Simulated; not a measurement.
Permittivity against band gap in insulators

Plane-wave DFT, PBE, scalar-relativistic PAW potentials, cutoff 420 eV, no spin-orbit coupling; no spin polarisation. Relaxed crystals; ε∞, Born charges and zone-centre modes by linear response, the static permittivity ε0 as ε∞ plus the sum over polar modes (harmonic, 0 K, means of the diagonal; stability checked at Γ only), gaps on the k mesh. A strong mode gives over 5 % of ε0 − ε∞.

| crystal | k mesh | gap (eV) | ε∞ | largest Born charge (e) | lowest strong polar mode (cm⁻¹) | ε0 |
| --- | --- | --- | --- | --- | --- | --- |
| MgO (Fm-3m) | 10×10×10 | 4.46 | 3.24 | 2.00 | 365 | 11.2 |
| YOF (R-3m) | 6×6×6 | 4.98 | 3.41 | 3.68 | 212 | 14.1 |
| AlN (P6_3mc) | 12×12×6 | 4.03 | 4.55 | 2.58 | 594 | 8.8 |
| BN (F-43m) | 12×12×12 | 4.46 | 4.61 | 1.91 | 1026 | 7.0 |

The lattice part ε0 − ε∞ is a sum over polar modes of terms that go as (mode charge)²/(Mω² V), with M the moving mass and V the cell volume. Mω² is the mode's spring constant, so weak springs, large Born charges and dense packing raise it. It is largest in YOF (R-3m) (10.7), which also has the lowest strong polar mode.

Task: How thick may each film be at an equivalent oxide thickness of 1 nm, and which holds back direct tunnelling best?

Result: A film of permittivity κ = ε0 and thickness t has the capacitance of SiO₂ (κ = 3.9) of thickness t × 3.9/κ, so t = κ/3.9 nm: MgO (Fm-3m) 2.9 nm, YOF (R-3m) 3.6 nm, AlN (P6_3mc) 2.3 nm, BN (F-43m) 1.8 nm. The tunnelling current falls as exp(−2t√(2m*Φ)/ħ), so at fixed capacitance the exponent goes as κ√(m*Φ). Band offsets and tunnelling masses weren't computed; with a barrier in proportion to the gap and equal masses the measure is κ√E_g: YOF (R-3m) 31, MgO (Fm-3m) 24, AlN (P6_3mc) 18, BN (F-43m) 15. By it YOF (R-3m) leads, with the highest κ too. A real choice also needs offsets of over 1 eV to both bands of the channel, stability against it, and few traps; Kohn–Sham gaps are too small and ε∞ somewhat too large, and films are often amorphous or of another phase.

Cost: about 7.4 core-minutes for the runs cited, on Intel Xeon Platinum 8488C (Sapphire Rapids), AMD EPYC 9R45 (Zen 5), Arm Neoverse V2 and other processors (shared hosts).